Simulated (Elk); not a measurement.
# Al: equation of state with PBEsol

Crystal: Al.

```
CELL_PARAMETERS angstrom
2.82708 0.00000 0.00000
-1.41354 2.44832 0.00000
0.00000 0.00000 9.18599
ATOMIC_POSITIONS crystal
Al 0.66667 0.33333 0.75000
Al 0.00000 0.00000 0.50000
Al 0.33333 0.66667 0.25000
Al 0.00000 0.00000 0.00000
```

This isn't the form of Al at room conditions, which is fcc.

```
Program             : Elk 11.2.3 (patched build)
Task                : equation of state
Functional          : PBEsol
Potentials or basis : APW+lo converged
rgkmax              : 10
k mesh              : 11 × 11 × 3
Occupations         : fermi-dirac, width 0.05 eV
Spin                : no spin polarisation
```

| Property | Result |
| --- | --- |
| Equilibrium volume | 16.27 Å³/atom |
| Bulk modulus at fixed shape and positions | 80 GPa |
| Pressure derivative of the bulk modulus | 4.3 |

Energy against volume, from the lowest point:
```tsv
volume (Å³/atom)	energy (meV/atom)
14.942	31.33
15.260	17.44
15.578	7.88
15.895	2.19
16.213	0.00
16.531	0.96
16.849	4.77
```

All runs of the series together: 17 min on 4 threads of Arm Neoverse V1, with other jobs on the host.

Caveat: the cell was scaled at fixed shape and fractional positions, which overstates the stiffness of a crystal with free parameters, most of all of layers and chains.
